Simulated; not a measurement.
# How GdMg answers to pressure

```
CELL_PARAMETERS angstrom
3.83064 0.00000 0.00000
0.00000 3.83064 0.00000
0.00000 0.00000 3.83064
ATOMIC_POSITIONS crystal
Gd 0.50000 0.50000 0.50000
Mg 0.00000 0.00000 0.00000
```

Structure from Materials Project entry mp-2636 (possibly hypothetical), not relaxed further.

Where the f shell is localised, expect the real compound to differ from this run without U.

The magnetic state is the one reached from the start moments; no search over orders was made, so it needn't be the ground state.

Spin–orbit coupling is left out, though it moves levels of the heavy atoms by tenths of an eV or more.

Level of theory: DFT, r2SCAN, all-electron LAPW, scalar-relativistic.

The runs use a Γ-centred 11×11×11 k mesh, Fermi–Dirac smearing of 0.05 eV, basis error target 0.5 meV/atom, spin-polarised from start moments Gd1 7 μB.

The cell is scaled evenly with fractional coordinates held.

```json
{"V/V(cell)": "0.9700", "P (GPa)": "1.49", "cell moment (μB)": "7.928"}
{"V/V(cell)": "1.0000", "P (GPa)": "0.14", "cell moment (μB)": "7.937"}
{"V/V(cell)": "1.0300", "P (GPa)": "-1.04", "cell moment (μB)": "7.945"}
{"V/V(cell)": "1.0600", "P (GPa)": "-2.08", "cell moment (μB)": "7.952"}
```

Q: From the rows at 0.9700 and 1.0300, what is the bulk modulus at the cell's volume?

A: B = −ΔP/Δln V = −[(-1.04) − (1.49)]/0.06002 = 42.2 GPa.

Q: How does the moment scale with volume?

A: dln M/dln V = ln(7.945/7.928)/0.06002 = 0.04: the moment hardly moves, as with a saturated or integer moment.

Q: Predict the row at V/V(cell) = 0.9405. How far is a linear estimate of P off?

A: P = 2.99 GPa, moment 7.917 μB. The linear estimate P(cell) − B ln(V/V(cell)) = 2.73 GPa misses by 0.26 GPa, since the modulus grows under compression.

Cost: 5 timed runs behind this (inputs of 2 atoms) needed 25 to 31 s of wall time each (median 26 s), on one thread (processor not recorded). The program was a development build.
